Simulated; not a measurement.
# Deforming ScAg

```yaml
crystal:
  lattice:
    - [3.41200, 0.00000, 0.00000]
    - [0.00000, 3.41200, 0.00000]
    - [0.00000, 0.00000, 3.41200]
  atoms:
    - { symbol: Sc, position: [0.50000, 0.50000, 0.50000] }
    - { symbol: Ag, position: [0.00000, 0.00000, 0.00000] }
```

Atoms are numbered in the order listed.

The cell is COD entry 1509537, as deposited and not checked against the literature; nothing was relaxed.

Theory: DFT, PBE, all-electron LAPW, scalar-relativistic.

Numerical set-up: a Γ-centred 10×10×10 k mesh, Fermi–Dirac smearing of 0.05 eV, basis error target 0.5 meV/atom, no spin polarisation.

The unchanged cell is at 2.02 GPa.

In a metal, stresses and small energies carry noise from the k mesh.

x, y and z are the Cartesian axes of the cell as listed; fractional coordinates follow a strain, and an engineering shear is twice the off-diagonal strain component.

Question: One change gave: energy change under 1 meV/atom; stress change (xx, yy, zz, yz, xz, xy) 0.10, 0.10, -0.22, 0.00, 0.00, 0.00 GPa, compression positive. Which change was it?
A. z strained by +1 % at fixed volume
B. atom 2 (Ag) moved by (0.0000, 0.0000, 0.0500) Å
C. z strained by +2 % at fixed volume

Answer: A. For z strained by +2 % at fixed volume: energy change under 1 meV/atom; stress change (xx, yy, zz, yz, xz, xy) 0.18, 0.18, -0.45, 0.00, 0.00, 0.00 GPa, compression positive. For atom 2 (Ag) moved by (0.0000, 0.0000, 0.0500) Å: energy change +2 meV/atom; stress change (xx, yy, zz, yz, xz, xy) 0.07, 0.07, 0.02, 0.00, 0.00, 0.00 GPa, compression positive; change of the force on Ag2 (0.000, 0.000, -0.158) eV/Å.

Question: What force constant does this one finite step give for Ag2 along its displacement (all its periodic images move with it)?

Answer: k = −ΔF·u/|u|² = 3.16 eV/Å², so the force pulls the atom back.

Run times: 4 timed runs behind this (inputs of 2 atoms) needed 8.4 to 29 s of wall time each, on one thread of AMD EPYC 9R45 (Zen 5), where recorded. Some hosts were shared, and the program was a development build.
